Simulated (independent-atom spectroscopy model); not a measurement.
Microprobe k-ratios of Cs₂PdCl₆

Material: Cs₂PdCl₆, density 3.539 g/cm³ (from a DFT-relaxed cell). Simulated microprobe data: single-scattering Monte Carlo (8000 tracks, Dirac elastic cross sections, Joy-Luo stopping), k-ratios against notional pure-element standards, absorption on the way out, no fluorescence or Coster-Kronig feeding. H to Be give no line.

Beam 20 keV at normal incidence, take-off angle 40°.

```
 line  mass share (%)  k-ratio  k / mass fraction  escaping fraction  mean depth (nm)
Cs Lα            45.4    0.377               0.83               0.81              720
Pd Lα            18.2    0.139               0.76               0.65              770
Cl Kα            36.4    0.331               0.91               0.75              780
```

Run: 0.96 s of CPU time on 1 thread of Intel(R) Xeon(R) Processor @ 2.60GHz (shared host), peak memory 0.87 GiB. The time includes the standards where they had not yet been cached.
